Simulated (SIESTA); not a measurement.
## MnNi3 under changes of volume

One of the cells (11.828 Å³/atom); the others are scaled copies at fixed shape and fractional positions:

```
Ni Mn
1.0
     3.61680    0.00000    0.00000
     0.00000    3.61680    0.00000
     0.00000    0.00000    3.61680
Ni Mn
3 1
Direct
  0.50000 0.50000 0.00000
  0.50000 0.00000 0.50000
  0.00000 0.50000 0.50000
  0.00000 0.00000 0.00000
```

* Program: SIESTA 5.4.2
* Functional: PBEsol
* Potentials or basis: PseudoDojo 0.4 standard (PBEsol files)
* Basis: DZP (energy shift 0.003 Ry; two zetas on semicore shells)
* Grid cutoff: 800 Ry
* Energy shift: 0.003 Ry
* k mesh: 7 × 7 × 7
* Occupations: fermi-dirac, width 0.05 eV
* Spin: collinear spin, ferromagnetic start
* Starting moments: [1.0, 1.0, 1.0, 4.0] μB

| volume (Å³/atom) | energy over the lowest point (meV/atom) | pressure (GPa) | moment (μB per cell) |
| --- | --- | --- | --- |
| 10.900 | 0.00 | -4.2 | 4.63 |
| 11.132 | 8.82 | -7.9 | 4.71 |
| 11.364 | 22.47 | -11.0 | 4.79 |
| 11.828 | ? | ? | ? |
| 12.060 | 90.87 | -19.7 | 4.98 |
| 12.292 | 120.68 | -21.4 | 5.04 |

Problem. What does the run at 11.828 Å³/atom give?

Solution. Energy over the lowest point 63.73 meV/atom; pressure -17.7 GPa; moment 4.93 μB per cell.

Worked out: A Birch-Murnaghan fit of order 3 (a polynomial in V^(-2/3)) to the other rows has its minimum at 10.69 Å³/atom, just outside them, with B0 = V·E''(V) = 213 GPa and B' = 4.6. It gives 64.19 meV/atom at 11.828 Å³/atom, against the run's 63.73, and -dE/dV = -17.1 GPa, against -17.7. A parabola through the other rows of the moment, of slope 0.27 μB per Å³/atom there, gives 4.92 μB, against the run's 4.93.

Energies are extrapolated to zero smearing.

Caveats: short orbitals over semicore shells can move pressures by several GPa; the basis of atomic orbitals isn't converged, which shifts pressures, moduli and gaps.

Run times: 6 timed runs behind this (PBEsol single point; inputs of 4 atoms) needed 4.2 to 5 min of wall time each (median 4.5 min), on one thread of Intel Xeon Platinum 8175M (Skylake/Cascade Lake). Launch command of the longest: `siesta < MnNi3.fdf > MnNi3.out 2>&1`. The hosts were shared, so the times are rough.
